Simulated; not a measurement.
LaP:

```
CELL_PARAMETERS angstrom
0.00000 3.01250 3.01250
3.01250 0.00000 3.01250
3.01250 3.01250 0.00000
ATOMIC_POSITIONS crystal
La 0.00000 0.00000 0.00000
P 0.50000 0.50000 0.50000
```

Base run:

```yaml
Program: an electronic-structure code
Functional: BLYP
Potentials_or_basis: built-in PAW
Cutoff: "420 eV (not typed: the program's choice for these potentials)"
k_mesh: 8 × 8 × 8
Occupations: fermi-dirac, width 0.05 eV
Spin: no spin polarisation
```

Its results: band gap on the k mesh none (metal or under the smearing width); pressure 4.9 GPa.

Task: After a change of settings the same cell gave: band gap on the k mesh none (metal or under the smearing width); pressure 1.0 GPa. Which change was it?
A. functional from BLYP to revPBE
B. functional from BLYP to PBE
C. functional from BLYP to LDA
D. functional from BLYP to RPBE

Result: B.

PBE binds more tightly than BLYP, so the same cell stands under less pressure.

Caveats: spin-orbit coupling is left out, which moves the levels of the heavy elements; the PAW data sets come from PBE, with cores solved anew for the run's functional, which leaves a small shift of forces and pressure (some runs).

Cost: 6 timed runs behind this (inputs of 2 atoms) needed 1.4 to 2 s of wall time each (median 1.5 s), on 2 threads of Arm Neoverse V2. For example: PBE band structure, 1.4 s; revPBE band structure, 1.5 s; LDA band structure, 1.5 s; BLYP band structure, 1.5 s. Each time covers all that its run computed. The hosts were shared with other jobs. The program was a development build.
